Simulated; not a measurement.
# Equation of state of LuBi under PBEsol

```cif
data_structure
_symmetry_space_group_name_H-M 'Fm-3m'
_symmetry_Int_Tables_number 225
_cell_length_a 6.2039
_cell_length_b 6.2039
_cell_length_c 6.2039
_cell_angle_alpha 90.000
_cell_angle_beta 90.000
_cell_angle_gamma 90.000
_cell_volume 238.78
loop_
_atom_site_label
_atom_site_type_symbol
_atom_site_symmetry_multiplicity
_atom_site_Wyckoff_symbol
_atom_site_fract_x
_atom_site_fract_y
_atom_site_fract_z
_atom_site_occupancy
Bi1 Bi 4 a 0.00000 0.00000 0.00000 1
Lu1 Lu 4 b 0.50000 0.00000 0.00000 1
```

The cell comes from a database or a generator and needn't be the stable form of this composition.

The cell was scaled at fixed shape and fractions and run with an electronic-structure code, all-electron LAPW, scalar-relativistic; PBEsol, k mesh 8 × 8 × 8 on the cell of 2 atoms, fermi-dirac occupations of 0.05 eV, no spin polarisation, no spin-orbit coupling. Energies are those that the program minimises, any entropy of the smearing included. For a metal such a mesh isn't converged to the digits shown.

| V (Å³/atom) | energy over the lowest row (meV/atom) |
| --- | --- |
| 28.0569 | 4.14 |
| 28.6538 | 0.00 |
| 29.2508 | 0.73 |
| 29.8477 | 5.85 |
| 30.4447 | ? |
| 31.0417 | 27.54 |
| 31.6386 | 43.35 |

Problem. Fit the third-order Birch-Murnaghan form, give V0, B0 and B′, and predict the energy left open.

Solution. With y = (V0/V)^(2/3), E = E0 + (9 V0 B0/16) [(y - 1)³ B′ + (y - 1)² (6 - 4y)]. Least squares through the rows shown give V0 = 28.8557 Å³/atom, E0 = -0.27 meV, B0 = 60.99 GPa (1 eV/Å³ = 160.218 GPa) and B′ = 4.13, with a largest miss of 0.01 meV. At V = 30.4447 the form with these constants gives 14.92 meV; the run gave 14.92 meV an atom.

The PBEsol equation of state behind this (2 atoms in its input) took 2 min of wall time on one thread of Arm Neoverse V1. The host was shared, and the program was a development build.
